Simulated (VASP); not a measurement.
# IrO2 (Pa-3) in VASP: relaxation of cell and atoms with PBEsol

Aim: the relaxation of cell and atoms of IrO2 with PBEsol.

Everything below comes from runs of VASP 6.6.1. Logs are shortened: lines on timing, memory, paths and dates and some standing lists are left out, and cuts for length are marked.

**1. The structure**

The structure is cubic, space group Pa-3 (No. 205). The conventional cell has a = 4.903 Å, b = 4.903 Å, c = 4.903 Å, α = 90.00°, β = 90.00°, γ = 90.00°. Around Ir (site symmetry -3) lie 6 O at 2.01 Å. O (site symmetry 3) has 3 Ir at 2.01 Å as nearest neighbours.

Measurements of this composition are mostly on another form, of space group No. 136.

**2. Relaxation of cell and atoms, PBEsol**

INCAR

```
SYSTEM = IrO2
PREC     = Accurate       ! precision mode
ENCUT    = 600            ! plane-wave cutoff, eV
EDIFF    = 1E-7           ! SCF threshold, eV
ISMEAR   = 0              ! smearing method
SIGMA    = 0.1            ! smearing width, eV
LREAL    = .False.        ! projectors in reciprocal space
LASPH    = .True.         ! aspherical terms in the spheres
NELM     = 60             ! most SCF steps
ALGO     = Normal         ! electronic algorithm
ISIF     = 3              ! what is computed and relaxed
LWAVE    = .False.        ! write WAVECAR
LCHARG   = .False.        ! write CHGCAR
GGA      = PS             ! functional
IBRION   = 2              ! ionic algorithm
NSW      = 90             ! ionic steps
EDIFFG   = -0.005         ! ionic threshold
```

KPOINTS

```
regular mesh
0
Gamma
  6 6 6
  0 0 0
```

POSCAR

```
IrO2
1.0
    4.9033745800      0.0000000000      0.0000000000
    0.0000000000      4.9033745800      0.0000000000
    0.0000000000      0.0000000000      4.9033745800
Ir O
4 8
Direct
    0.5000000000      0.5000000000      0.0000000000
    0.5000000000      0.0000000000      0.5000000000
    0.0000000000      0.5000000000      0.5000000000
    0.0000000000      0.0000000000      0.0000000000
    0.1501346400      0.8498653600      0.3498653600
    0.8498653600      0.3498653600      0.1501346400
    0.3498653600      0.1501346400      0.8498653600
    0.6501346400      0.6501346400      0.6501346400
    0.8498653600      0.1501346400      0.6501346400
    0.1501346400      0.6501346400      0.8498653600
    0.6501346400      0.8498653600      0.1501346400
    0.3498653600      0.3498653600      0.3498653600
```

Potentials or basis: VASP PAW PBE potentials, release 64 (Ir, O).

The run is started by

```
> cat potpaw_PBE.64/Ir/POTCAR potpaw_PBE.64/O/POTCAR > POTCAR
> mpirun -np 1 vasp_std > vasp.out
```

OUTCAR:

```text
SYSTEM = IrO2
   PREC = Accurate
   ENCUT = 600
   EDIFF = 1E-7
   ISMEAR = 0
   LREAL = .False.
   LASPH = .True.
   NELM = 60
   ISIF = 3
   GGA = PS
   IBRION = 2
   NSW = 90
   EDIFFG = -0.005

 ion  position               nearest neighbor table
   1  0.500  0.500  0.000-   6 2.01   7 2.01   8 2.01  10 2.01  11 2.01  12 2.01
   2  0.500  0.000  0.500-   5 2.01   7 2.01   8 2.01   9 2.01  11 2.01  12 2.01
   3  0.000  0.500  0.500-   5 2.01   6 2.01   8 2.01   9 2.01  10 2.01  12 2.01
   4  0.000  0.000  0.000-   5 2.01   6 2.01   7 2.01   9 2.01  10 2.01  11 2.01
   5  0.150  0.850  0.350-   2 2.01   3 2.01   4 2.01
   6  0.850  0.350  0.150-   1 2.01   3 2.01   4 2.01
   7  0.350  0.150  0.850-   1 2.01   2 2.01   4 2.01
   8  0.650  0.650  0.650-   1 2.01   2 2.01   3 2.01
   9  0.850  0.150  0.650-   2 2.01   3 2.01   4 2.01
  10  0.150  0.650  0.850-   1 2.01   3 2.01   4 2.01
  11  0.650  0.850  0.150-   1 2.01   2 2.01   4 2.01
  12  0.350  0.350  0.350-   1 2.01   2 2.01   3 2.01

  LATTYP: Found a simple cubic cell.
 ALAT       =     4.9033745800

  Lattice vectors:

 A1 = (   4.9033745800,   0.0000000000,   0.0000000000)
 A2 = (   0.0000000000,   4.9033745800,   0.0000000000)
 A3 = (   0.0000000000,   0.0000000000,   4.9033745800)

Analysis of symmetry for initial positions (statically):
=====================================================================
 Subroutine PRICEL returns:
 Original cell was already a primitive cell.

 Routine SETGRP: Setting up the symmetry group for a
 simple cubic supercell.

 Subroutine GETGRP returns: Found 24 space group operations
 (whereof  6 operations were pure point group operations)
 out of a pool of 48 trial point group operations.

The static configuration has the point symmetry S_6 .
 The point group associated with its full space group is T_h .

Analysis of symmetry for dynamics (positions and initial velocities):
=====================================================================
 Subroutine PRICEL returns:
 Original cell was already a primitive cell.

 Routine SETGRP: Setting up the symmetry group for a
 simple cubic supercell.

 Subroutine GETGRP returns: Found 24 space group operations
 (whereof  6 operations were pure point group operations)
 out of a pool of 48 trial point group operations.

The dynamic configuration has the point symmetry S_6 .
 The point group associated with its full space group is T_h .

 Subroutine INISYM returns: Found 24 space group operations
 (whereof  6 operations are pure point group operations),
 and found     1 'primitive' translations

----------------------------------------------------------------------------------------

                                     Primitive cell

  volume of cell :     117.8922

  direct lattice vectors                    reciprocal lattice vectors
     4.903374580  0.000000000  0.000000000     0.203941180  0.000000000  0.000000000
     0.000000000  4.903374580  0.000000000     0.000000000  0.203941180  0.000000000
     0.000000000  0.000000000  4.903374580     0.000000000  0.000000000  0.203941180

  length of vectors
     4.903374580  4.903374580  4.903374580     0.203941180  0.203941180  0.203941180

  position of ions in fractional coordinates (direct lattice)
     0.500000000  0.500000000  0.000000000
     0.500000000  0.000000000  0.500000000
     0.000000000  0.500000000  0.500000000
     0.000000000  0.000000000  0.000000000
     0.150134640  0.849865360  0.349865360
     0.849865360  0.349865360  0.150134640
     0.349865360  0.150134640  0.849865360
     0.650134640  0.650134640  0.650134640
     0.849865360  0.150134640  0.650134640
     0.150134640  0.650134640  0.849865360
     0.650134640  0.849865360  0.150134640
     0.349865360  0.349865360  0.349865360

  ion indices of the primitive-cell ions
   primitive index   ion index
                 1           1
                 2           2
                 3           3
                 4           4
                 5           5
                 6           6
                 7           7
                 8           8
                 9           9
                10          10
                11          11
                12          12

----------------------------------------------------------------------------------------

 KPOINTS: regular mesh

Automatic generation of k-mesh.
 Grid dimensions read from file:
 generate k-points for:    6    6    6

 Generating k-lattice:

  Cartesian coordinates                     Fractional coordinates (reciprocal lattice)
     0.033990197  0.000000000  0.000000000     0.166666667  0.000000000  0.000000000
     0.000000000  0.033990197  0.000000000     0.000000000  0.166666667  0.000000000
     0.000000000  0.000000000  0.033990197     0.000000000  0.000000000  0.166666667

  Length of vectors
     0.033990197  0.033990197  0.033990197

  Shift w.r.t. Gamma in fractional coordinates (k-lattice)
     0.000000000  0.000000000  0.000000000

 Subroutine IBZKPT returns following result:
 ===========================================

 Found     24 irreducible k-points:

 Following reciprocal coordinates:
            Coordinates               Weight
  0.000000  0.000000  0.000000      1.000000
  0.166667  0.000000  0.000000      6.000000
  0.333333  0.000000  0.000000      6.000000
  0.500000  0.000000  0.000000      3.000000
  0.166667  0.166667  0.000000     12.000000
  0.333333  0.166667  0.000000     12.000000
[... 16 lines left out ...]
  0.500000  0.500000  0.333333      6.000000
  0.500000  0.500000  0.500000      1.000000
   k-points           NKPTS =     24   k-points in BZ     NKDIM =     24   number of bands    NBANDS=     50
   number of dos      NEDOS =    301   number of ions     NIONS =     12
   total plane-waves  NPLWV =  64000
   dimension x,y,z NGX =    40 NGY =   40 NGZ =   40
   dimension x,y,z NGXF=    80 NGYF=   80 NGZF=   80
   ions per type =               4   8
   NGX,Y,Z   is equivalent  to a cutoff of  13.56, 13.56, 13.56 a.u.
   NGXF,Y,Z  is equivalent  to a cutoff of  27.12, 27.12, 27.12 a.u.
 SYSTEM =  IrO2
   PREC   = accura    normal or accurate (medium, high low for compatibility)
   ISTART =      0    job   : 0-new  1-cont  2-samecut
   ICHARG =      2    charge: 1-file 2-atom 10-const
   ISPIN  =      1    spin polarized calculation?
   LNONCOLLINEAR =      F non collinear calculations
   LSORBIT =      F    spin-orbit coupling
   LASPH  =      T    aspherical Exc in radial PAW
   ENCUT  =  600.0 eV  44.10 Ry    6.64 a.u.   9.79  9.79  9.79*2*pi/ulx,y,z
   NELM   =     60;   NELMIN=  2; NELMDL= -5     # of ELM steps
   EDIFF  = 0.1E-06   stopping-criterion for ELM
   LREAL  =      F    real-space projection
   EDIFFG = -.5E-02   stopping-criterion for IOM
   NSW    =     90    number of steps for IOM
   IBRION =      2    ionic relax: 0-MD 1-quasi-New 2-CG
   NFREE  =      1    steps in history (QN), initial steepest desc. (CG)
   ISIF   =      3    stress and relaxation
   ISYM   =      2    0-nonsym 1-usesym 2-fastsym
   POTIM  = 0.5000    time-step for ionic-motion
   TEBEG  =    0.0;   TEEND  =   0.0 temperature during run
   PSTRESS=    0.0 pullay stress
   NELECT =      84.0000    total number of electrons
   NUPDOWN=      -1.0000    fix difference up-down
   EMIN   =  10.00;   EMAX   =-10.00  energy-range for DOS
   EFERMI =   0.00;   METHOD = LEGACY
   ISMEAR =     0;   SIGMA  =   0.10  broadening in eV -4-tet -1-fermi 0-gaus
   EFERMI_NEDOS =   21; number of points for ismear=-14 and -15
   IALGO  =     38    algorithm
   IMIX   =      4    mixing-type and parameters
     AMIX     =   0.40;   BMIX     =  1.00
     AMIX_MAG =   1.60;   BMIX_MAG =  1.00
  volume/ion in A,a.u.               =       9.82        66.30
  Fermi-wavevector in a.u.,A,eV,Ry     =   1.462198  2.763154 29.089569  2.138023
  Thomas-Fermi vector in A             =   2.578440
   LORBIT       =      0    0 simple, 1 ext, 2 COOP (PROOUT), +10 PAW based schemes
   GGA     = PS    functional components
   LHFCALC =     F    Hartree Fock is set to
   AEXX    =    0.0000 exact exchange contribution
   IVDW    =     0    specifies the selected vdW correction
   LEPSILON=     F    determine dielectric tensor
   LRPA    =     F    only Hartree local field effects (RPA)
 conjugate gradient relaxation of ions
 non-spin polarized calculation
 Gauss-broadening in eV      SIGMA  =   0.10
  energy-cutoff  :      600.00
  volume of cell :      117.89
 maximum number of plane-waves:      3948
   NGX = 19   NGY = 19   NGZ = 19

--------------------------------------- Ionic step        1  -------------------------------------------

 number of electron      83.9999935 magnetization

 Free energy of the ion-electron system (eV)
  ---------------------------------------------------
  ext. energy  EPLUGINS =         0.00000000
  ---------------------------------------------------
  free energy    TOTEN  =       -90.28761302 eV

  energy without entropy =      -90.23006541  energy(sigma->0) =      -90.25883922

------------------------ aborting loop because EDIFF is reached ----------------------------------------

  FORCE on cell =-STRESS in cart. coord.  units (eV):
  Direction    XX          YY          ZZ          XY          YZ          ZX
  --------------------------------------------------------------------------------------
  -------------------------------------------------------------------------------------
  Total       -4.0869904     -4.0869904     -4.0869904     -0.0000000     -0.0000000      0.0000000
  in kB      -55.5429552    -55.5429552    -55.5429552     -0.0000000     -0.0000000      0.0000000
  external PRESSURE =     -55.5429552 kB  Pullay stress =       0.0000000 kB
[... 307 lines left out ...]
  energy  without entropy=      -90.2673167942  energy(sigma->0) =      -90.29531360

--------------------------------------- Ionic step        8  -------------------------------------------

 number of electron      83.9999938 magnetization

 Free energy of the ion-electron system (eV)
  ---------------------------------------------------
  ext. energy  EPLUGINS =         0.00000000
  ---------------------------------------------------
  free energy    TOTEN  =       -90.32333733 eV

  energy without entropy =      -90.26738546  energy(sigma->0) =      -90.29536139

 E-fermi :   7.2212     XC(G=0): -13.0581

 val. band max:        7.2001878182   @ k =   0.3333   0.1667   0.0000
 cond. band min:       7.2262365994   @ k =   0.5000   0.3333   0.0000
 fundamental gap:      0.0260487812
 Fermi energy:         7.2211978163

 k-point     1 :       0.0000    0.0000    0.0000
  band No.  band energies     occupation
      1     -14.2267      2.00000
      2     -12.7005      2.00000
      3     -12.7005      2.00000
      4     -12.7005      2.00000
      5     -11.9041      2.00000
      6     -11.9041      2.00000
[... 1300 lines left out ...]
  FREE ENERGIE OF THE ION-ELECTRON SYSTEM (eV)
  ---------------------------------------------------
  free  energy   TOTEN  =       -90.3233373305 eV

  energy  without entropy=      -90.2673854582  energy(sigma->0) =      -90.29536139

 reached required accuracy - stopping structural energy minimisation
```

Wall time 7.4 min (1 thread of Intel Xeon Platinum 8488C (Sapphire Rapids), shared host); peak memory 0.34 GiB.

Results:

```yaml
Free_energy: -90.3233 eV
Relaxed_volume: 9.66 Å³/atom
Relaxed_cell: a = 4.876 Å, b = 4.876 Å, c = 4.876 Å, α = 90.00°, β = 90.00°, γ = 90.00°
Space_group_after_relaxing_to_0.05_Å: Pa-3 (No. 205)
Energy_gained_by_relaxing: 3.0 meV/atom
Ionic_steps: 8
Pressure_after_relaxing: 0.0 GPa
Largest_force_after_relaxing: 0.004 eV/Å
Band_gap_on_the_k_mesh: none (metal or under the smearing width)
```

Forces in eV/Å, atoms in the order of the input:
```
Ir   0.000  0.000  0.000
Ir   0.000  0.000  0.000
Ir   0.000  0.000  0.000
Ir   0.000  0.000  0.000
O    0.002 -0.002 -0.002
O   -0.002 -0.002  0.002
O   -0.002  0.002 -0.002
O    0.002  0.002  0.002
O   -0.002  0.002  0.002
O    0.002  0.002 -0.002
O    0.002 -0.002  0.002
O   -0.002 -0.002 -0.002
```

Step by step:
```tsv
step	energy change (eV)	largest force (eV/Å)	pressure (GPa)	volume (Å³)
1	0.0000	0.0527	-5.55	117.89
2	0.0981	0.0754	11.90	112.18
3	-0.0356	0.0120	-0.04	115.90
4	-0.0356	0.0110	0.07	115.86
5	-0.0357	0.0095	-0.09	115.92
6	-0.0357	0.0093	-0.09	115.92
7	-0.0357	0.0071	-0.07	115.92
8	-0.0357	0.0039	-0.03	115.91
```

Final structure:
```yaml
crystal:
  lattice:
    - [4.87572, 0.00000, 0.00000]
    - [0.00000, 4.87572, 0.00000]
    - [0.00000, 0.00000, 4.87572]
  atoms:
    - { symbol: Ir, position: [0.50000, 0.50000, 0.00000] }
    - { symbol: Ir, position: [0.50000, 0.00000, 0.50000] }
    - { symbol: Ir, position: [0.00000, 0.50000, 0.50000] }
    - { symbol: Ir, position: [0.00000, 0.00000, 0.00000] }
    - { symbol: O, position: [0.15040, 0.84960, 0.34960] }
    - { symbol: O, position: [0.84960, 0.34960, 0.15040] }
    - { symbol: O, position: [0.34960, 0.15040, 0.84960] }
    - { symbol: O, position: [0.65040, 0.65040, 0.65040] }
    - { symbol: O, position: [0.84960, 0.15040, 0.65040] }
    - { symbol: O, position: [0.15040, 0.65040, 0.84960] }
    - { symbol: O, position: [0.65040, 0.84960, 0.15040] }
    - { symbol: O, position: [0.34960, 0.34960, 0.34960] }
```

Levels at points of the mesh, in eV from the Fermi level:
```tsv
k point	band 40	band 41	band 42	band 43	band 44	band 45
(0.00, 0.00, 0.00)	-1.95	-1.29	0.15	0.15	0.15	1.19
(0.50, 0.00, 0.00)	-0.97	-0.35	-0.35	-0.24	-0.24	2.40
(0.50, 0.50, 0.00)	-1.17	-0.05	-0.05	-0.05	-0.05	2.62
(0.50, 0.50, 0.50)	-1.96	0.65	0.65	0.65	0.65	1.68
```

Caveat: the PAW data sets were made with another functional, which shifts forces and pressure a little. Spin-orbit coupling is left out, which matters for the levels of Ir.
